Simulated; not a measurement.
TiMo, DFT, PBE, PAW with the program's default frozen-core files, scalar-relativistic, on 1 thread of Arm Neoverse V2 (shared host).

Command: `dft run input.yaml --threads 1 --pin off --max-ram 2048MiB --backend cpu --events-out ev --progress --plain --runs-dir out`

```yaml
crystal:
  lattice:
    - [1.593572, -2.3604228448, 0.0]
    - [1.593572, 2.3604228448, 0.0]
    - [0.0, 0.0, 4.2507215034]
  atoms:
    - { symbol: Ti, position: [0.425, 0.425, 0.425] }
    - { symbol: Mo, position: [0.075, 0.075, 0.075] }
kpoints:
  mp_grid: { grid: [11, 11, 7] }
scf:
  occupations: { method: fermi_dirac, width: 0.05 }
hamiltonian:
  xc: pbe
  pseudopotentials: { kind: paw }
output:
  forces: true
  stress: true
  eigenvalues: true
  efg: { contact_densities: true }
  populations: true
```

Problem. How large is the problem that the program sets up?

Solution. 234 irreducible k-points, 621 plane waves at Γ, 17 bands.

Problem. About how long does it take?

Solution. 13 s of wall time for 7 SCF iterations. Times on shared machines scatter by tens of per cent.
